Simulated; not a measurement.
## LuPO4 — Lu-175 nuclear quadrupole resonance

Cell: an entry of the Crystallography Open Database (COD) (listed for 1073 K), its atoms then relaxed with PBE in this cell.

Space group I4_1/amd:1 (No. 141); a = 6.8214, c = 5.9893 Å.

```csv
site,Wyckoff,site symmetry,x,y,z
Lu,4a,-4m2,0.0000,0.5000,0.2500
P,4b,-4m2,0.0000,0.0000,0.5000
O,16h,.m.,0.0000,0.1770,0.3372
```

One atom of each set is listed; the run and its k-mesh use a cell of 12 atoms with edges of 5.68, 5.68, 5.68 Å.

Computed with an electronic-structure code: DFT, PBE, plane waves and PAW, scalar-relativistic, 420 eV cutoff, Γ-centred 5×5×5 k-points, Fermi–Dirac smearing 0.02 eV.

Lu-175: I = 7/2, Q = 3490 mb (year-2017 value). Static lattice, zero field.

Problem. At which frequencies do the Lu-175 NQR lines lie?

Solution. For I = 7/2 and η = 0 the lines are |C_Q|/14 times 1, 2 and 3; η shifts the lowest up most.

```csv
site,atoms,V_zz (10²¹ V/m²),C_Q (MHz),η,line frequencies (MHz)
Lu,2,-3.73,-315,0.00,"22.5, 45.0, 67.5"
```

Problem. And for Lu-176 (I = 7, Q = 4970 mb) on Lu?

Solution. C_Q scales with Q to -449 MHz, with lines at 3.70, 11.1, 18.5, 25.9, 33.3, 40.7, 48.1 MHz.

An axis of threefold or higher order runs through Lu, so V_zz lies along it and η is zero.

Without spin–orbit coupling the gradients at and beside Lu can be off by some per cent, at some sites by more.

Time and hardware: the run behind this (12 atoms in its input) took 62 s on one thread of Arm Neoverse V2. Launch command: `dft run input.yaml --threads 1 --pin off --max-ram 2560MiB --backend cpu --events-out ev --progress --plain --runs-dir out`. The host was shared, so the time is rough. The program was a development build.
